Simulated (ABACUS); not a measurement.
Runs of ABACUS 3.10.1 on SiC (Moissanite 3C). It takes space group F-43m (No. 216, cubic). The conventional cell has a = 4.358 Å, b = 4.358 Å, c = 4.358 Å, α = 90.00°, β = 90.00°, γ = 90.00°. Around Si (site symmetry -43m) lie 4 C at 1.89 Å. C (site symmetry -43m) is surrounded by 4 Si at 1.89 Å. 

```csv
task,level,potentials or basis,k mesh,cutoff (eV),SCF threshold on the density,eigensolver,symmetry key,threshold of the eigensolver,path,gap on the mesh (eV),pressure (GPa)
single point,PBEsol,"SPMS ONCV 1.0 PBE, DZP LCAO (the cutoffs set its grid)",9 × 9 × 9,1361,1e-07,genelpa,1,-,-,(b),(c)
single point,WC,"SG15 ONCV 1.2 PBE, plane waves",8 × 8 × 8,1116,1e-08,dav,1,-,-,1.27,(a)
single point,M06-L,"SG15 ONCV 1.2 PBE, plane waves",6 × 6 × 6,1293,1e-08,dav,1,-,-,1.70,-2.2
single point,SCAN,"SG15 ONCV 1.2 PBE, plane waves",6 × 6 × 6,1293,1e-08,dav,1,-,-,1.69,1.3
```

Alike in all rows: no spin polarisation; cell as given; smearing fermi-dirac 0.05 eV.

Problem. Fill in the values left out.

Solution. (a) 2.4; (b) 1.38; (c) 4.8.

Caveats: the potentials were made for another functional, which shifts forces and pressure; the atomic orbitals were generated for these runs and aren't a published set (some runs); an odd mesh through Γ misses points on the zone boundary, where band edges often lie (some runs); the basis of atomic orbitals isn't converged, which shifts pressures, moduli and gaps (some runs).

Wall time of the runs with 2 atoms in the input: PBEsol band structure, 3.3 s; WC band structure, 3.6 s; SCAN band structure, 11 s; M06-L band structure, 20 s. They ran on 4 MPI ranks of various AMD EPYC and Intel Xeon processors. The times give a sense of scale, and aren't a controlled comparison. The hosts were shared with other jobs, which can slow a run.
